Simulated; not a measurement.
TaP at several levels of theory

One geometry, relaxed with PBE, and single points on it; plane waves with PAW potentials, scalar-relativistic unless the row names spin-orbit coupling. No spin polarisation. Meshes are on the primitive cell of 4 atoms. Gaps are the least over mesh and band path; pressure is positive in compression. Smearing is Gaussian, 0.10 eV.

```
Ta P
1.0
    -1.75201    1.75201    5.21108
     1.75201   -1.75201    5.21108
     1.75201    1.75201   -5.21108
Ta P
2 2
Direct
  0.00000 0.00000 0.00000
  0.75000 0.25000 0.50000
  0.50000 0.50000 0.00000
  0.25000 0.75000 0.50000
```

| level | cutoff (eV) | k mesh | gap (eV) | pressure (GPa) | rough cost with bands (core-min) |
| --- | --- | --- | --- | --- | --- |
| PBE | 420 | 16×16×16 | 0 | 0.0 | 4 |

Problem. What do r2SCAN, PBE with spin-orbit coupling, PBEsol give on the same cell?

Solution.
```tsv
level	cutoff (eV)	k mesh	gap (eV)	pressure (GPa)	rough cost with bands (core-min)
r2SCAN	500	16×16×16	0	-2.1	4
PBE with spin-orbit coupling	420	16×16×16	0	-0.1	5
PBEsol	420	16×16×16	0	-5.7	2.9
```

Spin-orbit coupling is left out except in a row that names it, which matters for the bands of heavy elements.

Hardware for the timed runs behind this: one thread of AMD EPYC 7R43 (Zen 3). The hosts were shared, and the program was a development build.
